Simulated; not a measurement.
A change and its effect: RbLaS₂ (R-3m)

```
CELL_PARAMETERS angstrom
2.13373 1.23191 7.54165
-2.13373 1.23191 7.54165
0.00000 -2.46382 7.54165
ATOMIC_POSITIONS crystal
Rb 0.00000 0.00000 0.00000
La 0.50000 0.50000 0.50000
S 0.23303 0.23303 0.23303
S 0.76697 0.76697 0.76697
```

Computed, not measured; unless marked otherwise by PBEsol, all-electron LAPW, scalar-relativistic. k mesh 6×6×6, fine mesh 10×10×10, fixed occupations, basis error target 1 meV/atom. The cell was relaxed by PAW under this functional.

With these settings the run gives a gap of 2.520 eV on the fine mesh, ε∞,xx = 5.73 without local fields.

Problem. The run is repeated in the same cell with hamiltonian.xc from pbesol to pbe. What moves, and by how much?

Solution. gap: +0.113 eV; ε∞,xx: -3.26 %. The cell isn't relaxed anew, and its pressure at the new settings is 2.2 GPa; in its own relaxed cell the change can differ in size and sign.

Keep in mind: no spin-orbit coupling on heavy atoms; semilocal gaps are low, and what follows the gap (onsets, screening, light masses) shifts with it.

Of two timed runs behind this (inputs of 4 atoms), the shorter took 92 s of wall time and the longer 95 s, on 2 threads of Intel Xeon 6975P-C (Granite Rapids). For example: PBEsol band structure, 95 s. The hosts were shared, so the times are rough. The program was a development build.
